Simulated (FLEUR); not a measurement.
Runs of FLEUR MaX-R8.1 (later development tree) on CrBr2. Symmetry: C2/m, No. 12, monoclinic system. The conventional cell has a = 7.489 Å, b = 3.662 Å, c = 6.507 Å, α = 90.00°, β = 96.41°, γ = 90.00°. Br (site symmetry m) is surrounded by 2 Cr at 2.55 Å. Around Cr (site symmetry 2/m) lie 4 Br at 2.55 Å. The cell is a database's computed one.

| task | level | gmax | muffin-tin radii | max iterations | mixer history | density convergence | kmax | gap on the mesh (eV) | moment (μB) |
| --- | --- | --- | --- | --- | --- | --- | --- | --- | --- |
| single point | PBEsol | 14.1 1/bohr | Br 2.16, Cr 2.16 bohr | 60 | 15 | 1e-05 me/bohr^3 | 4.54 1/bohr | 0.41 | 4.00 |
| band structure | LDA | 13.6 1/bohr | Br 2.23, Cr 2.23 bohr | 60 | 15 | 1e-05 me/bohr^3 | 4.39 1/bohr | 0.27 | 4.00 |
| band structure | r2SCAN | 13.6 1/bohr | Br 2.23, Cr 2.23 bohr | 80 | 30 | 0.0001 me/bohr^3 | 4.39 1/bohr | (a) | 4.00 |
| band structure | PBEsol | 13.6 1/bohr | Br 2.23, Cr 2.23 bohr | 60 | 15 | 1e-05 me/bohr^3 | 4.39 1/bohr | 0.41 | 4.00 |

Alike in all rows: potentials or basis all-electron, FLAPW; spin collinear, ferromagnetic start; cell as given; k mesh 8 × 8 × 4; smearing fermi-dirac 0.05 eV.

**Question.** Fill in the values left out.

**Answer.** (a) 1.08.

Caveats: the meta-GGA is that of a development version, with a GGA for the radial functions and cores and without core tails (some runs).

A k mesh can miss the band edges, and the runs leave out spin-orbit coupling on Br.

Not every run made on this cell is shown here.

Wall-clock times with 3 atoms in the input: LDA band structure, 4.3 min; PBEsol band structure, 4.4 min; PBEsol single point, 8.1 min; r2SCAN band structure, 12 min. They ran on 4 MPI ranks of various Arm Neoverse and Intel Xeon processors. Launch command of the longest: `inpgen -f crystal.txt -profile fastHighL; mpirun -n 4 fleur_MPI -pe_per_kpt 1; mpirun -n 4 fleur_MPI -pe_per_kpt 1 (bands)`. This isn't a like-for-like benchmark. The hosts were shared, so the times are rough.
